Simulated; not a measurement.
# Cu3Sn: zone-centre modes

These are results of DFT PBEsol, scalar-relativistic, plane waves, PAW, not measurements. Cutoff 420 eV, Γ-centred 12×12×10 k-points, Gaussian smearing of 0.15 eV. No spin polarisation.

The starting cell (relaxed at this level; it needn't be the usual structure):

```
Cu Sn
1.0
     5.45389    0.00000    0.00000
    -2.72694    4.72320    0.00000
     0.00000    0.00000    4.29241
Cu Sn
6 2
Direct
  0.15612 0.84388 0.75000
  0.31225 0.15612 0.25000
  0.84388 0.68775 0.25000
  0.15612 0.31225 0.75000
  0.68775 0.84388 0.75000
  0.84388 0.15612 0.25000
  0.33333 0.66667 0.25000
  0.66667 0.33333 0.75000
```

Harmonic modes by finite displacements of 0.02 Å, without the LO–TO term.

(1) At this geometry, is the structure stable against these modes?

(2) List the wavenumbers in cm⁻¹.

Results:

(1) Yes: no mode is imaginary beyond 10 cm⁻¹, and only the three translations lie near zero.

(2) 0, 0, 0, 89, 89, 102, 112, 112, 119, 119, 121, 132, 132, 144, 154, 165, 168, 168, 182, 186, 186, 207, 207, 220.

Cost: 1 run of about 14 core-minutes, on Intel Xeon 6975P-C (Granite Rapids) (shared hosts).